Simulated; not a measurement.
# Rh (Fm-3m): relaxations under a series of pressures from a Python script

How does Rh (Fm-3m) give way under pressure? Wanted for Rh (Fm-3m): relaxations under a series of pressures.

The COD entry's cell or inner coordinates are ideal or old and differ from later refinements, so a difference from it is no clean test against experiment.

All numbers are computed with an electronic-structure code, driven from Python. Level of theory: DFT PBE, plane waves, PAW.

**The experiment to reproduce.**

“Strong-coupling superconductivity of SrIr2 and SrRh2: Phonon engineering of metallic Ir and Rh”, 2021, arxiv:2108.03692 quotes, for a bulk crystal of Rh: lattice constant a 3.803 Å.

The results are compared with them further down.

### Step 1. The structure

Symmetry: Fm-3m, No. 225, cubic system. The conventional cell has a = 3.796 Å, b = 3.796 Å, c = 3.796 Å, α = 90.00°, β = 90.00°, γ = 90.00°. Around Rh (site symmetry m-3m) lie 12 Rh at 2.68 Å.

No structure file is read: the coordinates are typed or built in the script.

### Step 2. The code

File compress_rh.py:

```python
'''Volume and enthalpy of Rh against pressure.'''

import dft as az
import numpy as np

FILLING = 'fermi_dirac'
TOLERANCE = 1e-10

def edges_and_angles(cell):
    cell = np.asarray(cell)
    a, b, c = np.linalg.norm(cell, axis=1)
    cosines = cell[1] @ cell[2] / (b * c), cell[0] @ cell[2] / (a * c), cell[0] @ cell[1] / (a * b)
    return (a, b, c, *np.degrees(np.arccos(cosines)))


def main() -> None:
    lattice = az.Lattice.of(
        (0.0, 1.89785, 1.89785),
        (1.89785, 0.0, 1.89785),
        (1.89785, 1.89785, 0.0),
    )
    sites = [
        ('Rh', (0.0, 0.0, 0.0)),
    ]
    system = az.Crystal(lattice=lattice)
    for symbol, position in sites:
        system = system.atom(symbol, position)

    job = (
        system.calculation()
        .functional(az.Functional.PBE)
        .kpoints(18)
        .occupations(FILLING)
        .scf(tolerance=TOLERANCE)
    )

    # H = F + PV, with 1 GPa A^3 = 1/160.21766 eV
    rows = []
    for pressure in [0, 5, 10, 20]:
        result = job.relax(cell=True, pressure=pressure, max_steps=60).run()
        cell = result.lattice.cell_ang
        n_atoms = len(result.lattice.sites)
        volume = abs(np.linalg.det(cell)) / n_atoms
        enthalpy = result.report['free_energy_ev'] / n_atoms + pressure * volume / 160.21766
        rows.append((pressure, volume, enthalpy, *edges_and_angles(cell)))
        print(f'{pressure} GPa done: {volume:.4f} A^3/atom')

    print(' P (GPa)  V (A^3/atom)  H (eV/atom)     a       b       c')
    for row in rows:
        print('{:8.1f} {:12.4f} {:14.5f} {:7.4f} {:7.4f} {:7.4f}'.format(*row[:6]))
    p, v = np.array([row[0] for row in rows], float), np.array([row[1] for row in rows])
    print('mean bulk modulus between rows (GPa):', np.round(-np.diff(p) / np.diff(np.log(v)), 1))


if __name__ == '__main__':
    main()
```

### Step 3. What the engine is handed

The package turns the script's settings into the engine's input (first run):

```yaml
crystal:
  lattice:
    - [0.0, 1.89785, 1.89785]
    - [1.89785, 0.0, 1.89785]
    - [1.89785, 1.89785, 0.0]
  atoms:
    - { symbol: Rh, position: [0.0, 0.0, 0.0] }
kpoints:
  mp_grid:
    grid: [18, 18, 18]
hamiltonian:
  xc: pbe
scf:
  convergence:
    dr2_threshold: 1.0e-10
  occupations:
    method: fermi_dirac
relax:
  max_steps: 60
  cell:
    p_target: 0.0
```

### Step 4. The run

Launch:

```console
> python compress_rh.py
```

Standard output:

```text
DeckWarning: basis.ecutwfc = 420 eV, auto-derived from the records' recommended cutoffs: set by Rh (normal level)
0 GPa done: 14.0661 A^3/atom
5 GPa done: 13.8084 A^3/atom
10 GPa done: 13.5736 A^3/atom
20 GPa done: 13.1658 A^3/atom
 P (GPa)  V (A^3/atom)  H (eV/atom)     a       b       c
     0.0      14.0661    -6402.91160  2.7095  2.7095  2.7095
     5.0      13.8084    -6402.47674  2.6929  2.6929  2.6929
    10.0      13.5736    -6402.04961  2.6775  2.6775  2.6775
    20.0      13.1658    -6401.21553  2.6505  2.6505  2.6505
mean bulk modulus between rows (GPa): [270.4 291.4 327.8]
```

(Warnings from the package without file and line.)

Wall time 23 s (1 thread of Intel Xeon Platinum 8488C (Sapphire Rapids), shared host); peak memory 0.42 GiB.

### Step 5. What each run gave

The 4 runs, in the order started:

| run | pressure asked (GPa) | energy from run 1 (meV/atom) | final volume (Å³/atom) | pressure (GPa) | SCF cycles in all | CPU time (s) |
| --- | --- | --- | --- | --- | --- | --- |
| 1 | 0 | 0.00 | 14.07 | 0.01 | 29 | 5.7 |
| 2 | 5 | 3.93 | 13.81 | 4.95 | 22 | 4.6 |
| 3 | 10 | 14.79 | 13.57 | 9.97 | 22 | 4.5 |
| 4 | 20 | 52.58 | 13.17 | 20.02 | 33 | 6.8 |

Energies are free energies F = E - TS of the smeared occupations. 

### Step 6. Path of the relaxation of run 1

The steps of the relaxation:

| step | E - E(step 1) (eV/cell) | largest force component (eV/Å) | pressure (GPa) | volume (Å³) |
| --- | --- | --- | --- | --- |
| 1 | 0.0000 | 0.0000 | 7.82 | 13.67 |
| 2 | -0.0040 | 0.0000 | -5.08 | 14.37 |
| 3 | -0.0091 | 0.0000 | -0.31 | 14.08 |
| 4 | -0.0091 | 0.0000 | 0.01 | 14.07 |
| 5 | -0.0094 | 0.0000 | 0.01 | 14.07 |

Step 1 is the start. Step 5 repeats the geometry before it on a plane-wave basis chosen anew for that cell, so its energy need not be comparable with the rows above.

Lengths and angles in the start's conventional setting:

«Before» is this run's own start.

|  | before | after | change |
| --- | --- | --- | --- |
| a (Å) | 3.796 | 3.832 | +1.0 % |
| b (Å) | 3.796 | 3.832 | +1.0 % |
| c (Å) | 3.796 | 3.832 | +1.0 % |
| volume (Å³/atom) | 13.67 | 14.07 | +2.9 % |
| shortest distance (Å) | 2.684 | 2.710 | +1.0 % |
| space group (0.01 Å) | Fm-3m | Fm-3m | same |

Forces and stress were held to the start's 48 operations: a distortion of lower symmetry was not tested.

### Step 7. How the relaxation of run 4 went

The steps of the relaxation:

| step | E - E(step 1) (eV/cell) | largest force component (eV/Å) | pressure (GPa) | volume (Å³) |
| --- | --- | --- | --- | --- |
| 1 | 0.0000 | 0.0000 | 7.82 | 13.67 |
| 2 | 0.1344 | 0.0000 | 36.07 | 12.63 |
| 3 | 0.0382 | 0.0000 | 18.98 | 13.20 |
| 4 | 0.0432 | 0.0000 | 20.08 | 13.16 |
| 5 | 0.0428 | 0.0000 | 20.00 | 13.17 |
| 6 | 0.0432 | 0.0000 | 20.02 | 13.17 |

Step 1 is the start. Step 6 repeats the geometry before it on a plane-wave basis chosen anew for that cell, so its energy need not be comparable with the rows above. Step 2 was tried and not accepted.

Lengths and angles in the start's conventional setting:

«Before» is this run's own start.

|  | before | after | change |
| --- | --- | --- | --- |
| a (Å) | 3.796 | 3.748 | -1.2 % |
| b (Å) | 3.796 | 3.748 | -1.2 % |
| c (Å) | 3.796 | 3.748 | -1.2 % |
| volume (Å³/atom) | 13.67 | 13.17 | -3.7 % |
| shortest distance (Å) | 2.684 | 2.650 | -1.2 % |
| space group (0.01 Å) | Fm-3m | Fm-3m | same |

The run keeps the 48 symmetry operations of the start, so it could not have lowered the symmetry.

Under a set pressure the enthalpy E + pV is minimised, so E itself may rise.

### Step 8. Summary of results

| quantity | value |
| --- | --- |
| bulk modulus between neighbouring pressures | 270.4 to 327.8 GPa |
| runs compared | 4 |
| range of energy | 52.58 meV/atom |

The crystal stiffens as it is compressed. The volume falls from 14.07 Å³ an atom at 0 GPa to 13.17 at 20 GPa, by 6.4 %. Between 0 and 5 GPa, -V dP/dV is about 270 GPa, a mean over that step. Measured lattice constant a of Rh: 3.803 Å (quoted in “Strong-coupling superconductivity of SrIr2 and SrRh2: Phonon engineering of metallic Ir and Rh”, 2021, arxiv:2108.03692). This calculation gives 3.832 Å (+0.8 %). That is the cell relaxed with PBE, without thermal expansion or zero-point motion. In run 1, over 3 moves the cell grew by 2.9 % in volume, and the space group stayed Fm-3m. In run 4, the volume shrank by 3.7 % over 3 moves under the 20 GPa asked, and the space group stayed Fm-3m. No spin polarisation was allowed. At a fixed pressure a relaxation lowers the enthalpy F + PV, while F alone can rise. Of the deposited cell: the entry's cell lengths or inner coordinates differ somewhat from later room-temperature determinations. Symmetry holds the cell in this phase, so another phase that may be stable under pressure is not reached.
